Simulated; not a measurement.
Input of a run:

input.yaml

```yaml
crystal:
  lattice:
    - [-1.977571, 1.977571, 4.491512]
    - [1.977571, -1.977571, 4.491512]
    - [1.977571, 1.977571, -4.491512]
  atoms:
    - { symbol: Nb, position: [0.0, 0.0, 0.0] }
    - { symbol: Ti, position: [0.5, 0.5, 0.0] }
    - { symbol: Ti, position: [0.25, 0.75, 0.5] }
    - { symbol: Ti, position: [0.75, 0.25, 0.5] }
hamiltonian:
  xc: pbesol
  pseudopotentials: { kind: paw_fr }
magnetization:
  noncollinear: true
  spin_orbit: true
kpoints:
  mp_grid: { grid: [9, 9, 9] }
  band_path:
    path:
      - [[0.0, 0.0, 0.0], [0.5, -0.5, 0.0], [0.5, -0.5, 0.0969279539], [0.298463977, -0.298463977, 0.298463977], [0.0, 0.0, 0.0], [0.5, 0.5, -0.5], [0.701536023, 0.298463977, -0.298463977], [0.5, 0.0, 0.0], [0.75, -0.25, -0.25], [0.9030720461, 0.0969279539, -0.5], [0.5, 0.5, -0.5]]
      - [[0.5, -0.5, 0.0], [0.75, -0.25, -0.25]]
    npoints: 14
scf:
  occupations: { method: fermi_dirac, width: 0.05 }
  n_extra_bands: 10
output:
  forces: true
  stress: true
  eigenvalues: true
  fatbands: false
```

Potentials or basis: built-in PAW.

Command:

```sh
$ dft run input.yaml --threads 2 --pin off --max-ram 5632MiB --backend cpu --events-out ev --progress --plain --runs-dir out
```

(1) Predict the pressure.

(2) What does it give for the band gap on the k mesh?

## Answers

(1) -5.0 GPa.

(2) none (metal or under the smearing width).

Caveat: the PAW data sets come from PBE, with cores solved anew for the run's functional, which leaves a small shift of forces and pressure.

A run of the PBEsol band structure with spin-orbit coupling behind this (4 atoms in its input) needed 2 min of wall time on 2 threads of Arm Neoverse V2, with a peak memory of 0.93 GiB. The host was shared, and the program was a development build.
